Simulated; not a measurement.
H2Se on a (100) slab of Mg (P6_3/mmc (No. 194)), 6 planes, outer planes Mg (top) and Mg (bottom), 1 a cell of 31.8 Å², relaxed and still whole (its atoms last):

```
CELL_PARAMETERS angstrom
6.29750 0.00000 0.00000
0.00000 5.05459 0.00000
0.00000 0.00000 26.54696
ATOMIC_POSITIONS crystal
Mg 0.50000 0.75000 0.30135
Mg 0.00000 0.75000 0.30135
Mg 0.75000 0.25000 0.33559
Mg 0.25000 0.25000 0.33559
Mg 0.75000 0.75000 0.40407
Mg 0.25000 0.75000 0.40407
Mg 0.99645 0.25251 0.43678
Mg 0.50372 0.25162 0.43698
Mg 0.00129 0.76220 0.50730
Mg 0.50197 0.76185 0.50794
Mg 0.25043 0.26436 0.53719
Mg 0.75099 0.27735 0.54164
Se 0.77941 0.02481 0.63964
H 0.54678 0.00375 0.64863
H 0.76470 0.80514 0.59971
```

All numbers below come from DFT PBE+D3(BJ), scalar-relativistic, plane waves, PAW. Cutoff 420 eV; k points 3×4×1 on the computed 15-atom cell (Γ-centred); Gaussian smearing, width 0.10 eV; no spin polarisation. The cell repeats along c with a dipole correction in the vacuum.

It binds with 0.48 eV a molecule against the clean slab and the free molecule (no zero-point or thermal terms); its shortest contact is H–Mg 2.84 Å. Take first-order desorption with no barrier to adsorption, no reaction on the face and an assumed prefactor of 10^13 s⁻¹.

Problem. How long does a molecule stay at 400 K?

Solution. τ = ν⁻¹·exp(E/k_BT) with k_BT = 0.0345 eV: E/k_BT = 13.9, so τ ≈ 1×10^-7 s. At about one hit a site a second (10⁻⁶ mbar) the coverage is near τ × 1 s⁻¹, so a layer needs roughly 9×10^0 mbar.

Problem. Where does its peak lie in a desorption experiment heated at 5 K/s?

Solution. The peak obeys E/(k_B·T_p²) = (ν/β)·exp(−E/k_BT_p). Solving gives T_p ≈ 185 K (E/k_BT_p = 30.1). An error of 0.1 eV in E moves it by about 39 K, and larger molecules have larger prefactors, which lowers it.

Problem. Is this physisorption or chemisorption?

Solution. The tightest contact, Se–Mg 2.90 Å, is 1.11 times the sum of covalent radii, and deformation and lateral interaction add up to +0.01 eV. This is chemisorption.

Spin polarisation was left out, and a magnetic state may lie lower.

Wall times, where recorded: PBE+D3(BJ) single point (3 runs, 3 to 15 atoms), 2.2 to 9.9 s each; PBE+D3(BJ) cell relaxation (2 atoms), 6.9 s; PBE+D3(BJ) relaxation (5 runs, 3 to 15 atoms), 12 s to 4.4 min each. They ran on 4 threads of various Arm Neoverse and Intel Xeon processors. Launch command of the longest: `dft run input.yaml --threads 4 --pin off --max-ram 12288MiB --backend cpu --events-out ev --progress --plain --runs-dir out`. This isn't a like-for-like benchmark. The hosts were shared, and the program was a development build.
